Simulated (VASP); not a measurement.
**GeP under changes of volume**

One of the cells (23.929 Å³/atom); the others are scaled copies at fixed shape and fractional positions:

```xyz
2
Lattice="0.0000 2.8816 2.8816 2.8816 0.0000 2.8816 2.8816 2.8816 0.0000" Properties=species:S:1:pos:R:3 pbc="T T T"
Ge    0.0000    0.0000    0.0000
P     1.4408    1.4408    1.4408
```

The cell comes from a database or a generator and needn't be the stable form of this composition.

```yaml
Program: VASP 6.6.1
Functional: PBE
Potentials_or_basis: VASP PAW PBE potentials, release 64 (Ge_d, P)
Cutoff: 520 eV
k_mesh: 8 × 8 × 8
Occupations: fermi-dirac, width 0.05 eV
Spin: no spin polarisation
```

```tsv
volume (Å³/atom)	energy over the lowest point (meV/atom)	pressure (GPa)
22.052	?	?
22.521	3.77	1.8
22.990	0.00	0.7
23.929	1.89	-1.3
24.398	7.17	-2.2
24.867	14.97	-3.0
```

Question: What does the run at 22.052 Å³/atom give?

Answer: Energy over the lowest point 10.91 meV/atom; pressure 3.0 GPa.

Worked out: A Birch-Murnaghan fit of order 3 (a polynomial in V^(-2/3)) to the other rows has its minimum at 23.31 Å³/atom with B0 = V·E''(V) = 52 GPa (rough, since the energies scatter). It gives 11.04 meV/atom at 22.052 Å³/atom, against the run's 10.91, and -dE/dV = 3.1 GPa, against 3.0.

Energies are extrapolated to zero smearing.

Cost: 6 timed runs behind this (PBE equation of state; inputs of 2 atoms) took 29 to 37 s of wall time each (median 35 s), on one MPI rank of AMD EPYC 7R43 (Zen 3). Launch command: `mpirun -np 1 vasp_std > vasp.out`. The hosts were shared with other jobs, which can slow a run.
